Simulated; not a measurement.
**CsGeCl3 (R3m), random displacements**

Theory: DFT PBEsol, scalar-relativistic, plane waves, PAW. Settings: plane waves to 420 eV, k-mesh 6×6×6 (Γ-centred), Gaussian smearing 0.05 eV. Spin–orbit coupling is left out, which matters for the heavy elements here. No spin polarisation. Energies are free energies at this smearing, counted from the undisturbed cell; pressure is positive in compression.

Reference structure (as given, not relaxed at this level, and it needn't be the usual structure):

```
Cs Ge Cl
1.0
     3.84682    2.22096    3.17830
    -3.84682    2.22096    3.17830
     0.00000   -4.44192    3.17830
Cs Ge Cl
1 1 3
Direct
  0.99840 0.99840 0.99840
  0.51553 0.51553 0.51553
  0.49671 0.49671 0.94864
  0.49671 0.94864 0.49671
  0.94864 0.49671 0.49671
```

The atoms are displaced (Å, in the unstrained cell):

```csv
atom,ux,uy,uz
Cs1,0.026,0.064,-0.075
Ge2,0.011,0.044,-0.002
Cl3,-0.006,-0.090,0.048
Cl4,0.069,-0.019,0.070
Cl5,-0.100,0.001,-0.040
```

Strain (Voigt, engineering shear): (-0.0398, -0.0845, -0.0003, 0.0117, 0.0111, 0.0171).

(1) What are the energy change, the stress and the forces?

Answers

(1) ΔE = 58.6 meV/atom; stress (xx, yy, zz, yz, xz, xy; compression positive) (4.88, 4.57, 2.72, 0.25, 0.17, -0.03) GPa; gap on the mesh 1.41 eV.
```tsv
atom	Fx (eV/Å)	Fy	Fz
Cs1	-0.02	-0.01	0.05
Ge2	-0.39	-0.75	-1.43
Cl3	0.06	-0.56	0.15
Cl4	-1.01	0.60	0.47
Cl5	1.36	0.72	0.76
```

Cost: of two timed runs behind this (PBEsol single point; inputs of 5 atoms), the shorter took 13 s of wall time and the longer 37 s, on 2 threads (processor not recorded). Launch command: `dft run input.yaml --threads 2 --pin off --max-ram 2560MiB --backend cpu --events-out ev --progress --plain --runs-dir out`. The program was a development build.
